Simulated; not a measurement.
# Does relaxation matter for the field gradients of K2CO3?

Start: an entry of the Crystallography Open Database (COD), atoms as given.

Space group C2/c (No. 15); a = 5.6750, b = 9.9200, c = 7.0180 Å, β = 96.80°.

| site | Wyckoff | site symmetry | x | y | z |
| --- | --- | --- | --- | --- | --- |
| K1 | 4e | 2 | 0.5000 | 0.8320 | 0.7500 |
| K3 | 4a | -1 | 0.0000 | 0.0000 | 0.0000 |
| C | 4e | 2 | 0.5000 | 0.8330 | 0.2500 |
| O7 | 4e | 2 | 0.5000 | 0.7020 | 0.2500 |
| O9 | 8f | 1 | 0.6780 | 0.8950 | 0.2070 |

One atom of each set is listed; the run and its k-mesh use a cell of 12 atoms with edges of 5.71, 5.71, 7.02 Å.

The numbers come from a DFT calculation (PBE, plane waves and PAW, scalar-relativistic, 420 eV cutoff, Γ-centred 5×5×4 k-points, Fermi–Dirac smearing 0.02 eV).

The largest force at the start is 3.3 eV/Å. Relaxing the ions at fixed cell moves them by 0.054 Å at most (atom 9, O) and 0.033 Å rms. End positions:

K1 (0.5000, 0.8346, 0.7500)
K3 (0.0000, 0.0000, 0.0000)
C (0.5000, 0.8329, 0.2500)
O7 (0.5000, 0.7019, 0.2500)
O9 (0.6830, 0.8982, 0.2027)

```
site  moved (Å)                      first shell before                                                          first shell after  V_zz before (10²¹ V/m²)  η before
  K1      0.026  6 O at 2.86–2.92 Å; also 2 O at 3.31 Å  8 O at 2.86–3.28 Å; also 5 C at 3.29–3.51 Å, 2 K at 3.56 Å, 2 O at 3.75 Å                     3.70      0.23
  K3      0.000                      6 O at 2.66–2.79 Å                                                         6 O at 2.62–2.78 Å                     1.35      0.91
   C      0.001                      3 O at 1.25–1.30 Å                                                              3 O at 1.30 Å                     2.77      0.15
  O7      0.001                           1 C at 1.30 Å                                                              1 C at 1.30 Å                    11.59      0.98
  O9      0.054                           1 C at 1.25 Å                                                              1 C at 1.30 Å                   -11.39      0.81
```

(1) What are V_zz and η after the relaxation?

## Answers

(1) 

```tsv
site	V_zz after	η after	change of V_zz
K1	3.57	0.08	-0.13
K3	1.45	0.56	+0.10
C	2.63	0.00	-0.14
O7	-11.88	0.96	–
O9	-11.83	0.97	-0.44
```

The largest change of V_zz along a kept axis is on O9, from -11.39 to -11.83. In per cent, |V_zz| changes by -4 to +8 on K, -5 on C, +4 on O (all sites that start above 0.5, bar those whose gradient vanishes or changes sign or whose main axis turns by over 40°). Where |V_zz| stays above 0.1 and the axes keep their order, η moves most on K3, from 0.91 to 0.56. On O7 the largest principal value lies along another axis in the second run, so the two V_zz can't be compared directly. Forces this large mark an entry whose positions are poorly determined or wrongly transcribed.

The database entry as given showed forces above 3 eV/Å or a pressure above 30 GPa, though relaxing it moves no atom far.

Of two timed runs behind this (inputs of 12 atoms), the shorter took 26 s of wall time and the longer 94 s, on one thread of Arm Neoverse V2. Launch command: `dft run input.yaml --threads 1 --pin off --max-ram 3072MiB --backend cpu --events-out ev --progress --plain --runs-dir out`. The hosts were shared, so the times are rough. The program was a development build.
